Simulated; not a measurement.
Crystal: MoPt.

```
CELL_PARAMETERS angstrom
2.82147 0.00000 0.00000
-1.41074 2.44347 0.00000
0.00000 0.00000 4.52709
ATOMIC_POSITIONS crystal
Pt 0.33333 0.66667 0.50000
Mo 0.66667 0.33333 0.00000
```

The cell comes from a database or a generator and needn't be the stable form of this composition.

Program: an electronic-structure code. Alike in all runs: task band structure; potentials or basis all-electron LAPW, scalar-relativistic; no spin polarisation; cell as given; k mesh 11 × 11 × 6; smearing fermi-dirac 0.05 eV; basis error allowed 0.001 eV/atom.

Q: Order these runs on this cell by their pressure, lowest first.
A. level PBE; cutoff (eV) 260
B. level PBEsol; cutoff (eV) 259
C. level LDA; cutoff (eV) 259

A: C (-15.7 GPa), B (-10.9 GPa), A (-1.9 GPa).

Timing: 3 timed runs behind this (inputs of 2 atoms) needed 2 to 2.3 min of wall time each, on one thread of Intel Xeon at 2.5 GHz (Skylake/Cascade Lake). The hosts were shared with other jobs. The program was a development build.
